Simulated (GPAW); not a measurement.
Runs of GPAW 26.7.0 on SnSe2. The structure is trigonal, space group P-3m1 (No. 164). The conventional cell has a = 3.811 Å, b = 3.811 Å, c = 6.136 Å, α = 90.00°, β = 90.00°, γ = 120.00°. Around Sn (site symmetry -3m) lie 6 Se at 2.68 Å. Around Se (site symmetry 3m) lie 3 Sn at 2.68 Å. 

| task | cell | k mesh | band path | band points | optimizer | fmax | max steps | gap on the mesh (eV) | pressure (GPa) | largest force (eV/Å) |
| --- | --- | --- | --- | --- | --- | --- | --- | --- | --- | --- |
| band structure | as given | 7 × 7 × 4 | GMKGALHA,LM,KH | 100 | - | - | - | (a) | 2.3 | 0.57 |
| relaxation of cell and atoms | relaxed to 5 GPa | 6 × 6 × 3 | - | - | BFGS | 0.02 eV/Å | 60 | 0.15 | 5.1 | 0.01 |
| relaxation of cell and atoms | relaxed to 10 GPa | 6 × 6 × 3 | - | - | BFGS | 0.02 eV/Å | 60 | (b) | 10.0 | - |
| relaxation of cell and atoms | relaxed | 6 × 6 × 3 | - | - | BFGS | 0.02 eV/Å | 60 | 0.62 | 0.0 | 0.02 |
| relaxation of cell and atoms | relaxed to 2 GPa | 6 × 6 × 3 | - | - | BFGS | 0.02 eV/Å | 60 | 0.46 | 2.0 | - |

Alike in all rows: level PBEsol; potentials or basis PAW data sets generated in the run's folder for this functional, pw; no spin polarisation; cutoff (eV) 600; smearing fermi-dirac 0.05 eV.

**Question.** Estimate the missing entries.

**Answer.** (a) 0.74; (b) none.

Caveats: this functional lacks dispersion, which binds the layers, so the pressure and a relaxed spacing across them are unreliable; spin-orbit coupling is left out, which moves the levels of the heavy elements (some runs); the real-space grid changes only in steps as the cell moves (some runs); an odd mesh through Γ misses points on the zone boundary, where band edges often lie (some runs).

A k mesh can miss the band edges, and the runs leave out spin-orbit coupling on Se, Sn.

Wall time of the runs with 3 atoms in the input: PBEsol band structure, 2.2 min on one thread of Intel Xeon Platinum 8259CL (Skylake/Cascade Lake); PBEsol cell relaxation (4 runs), 83 s to 2.6 min each on one thread of AMD EPYC 7R43 (Zen 3). Each time covers all that its run computed. The hosts were shared with other jobs.
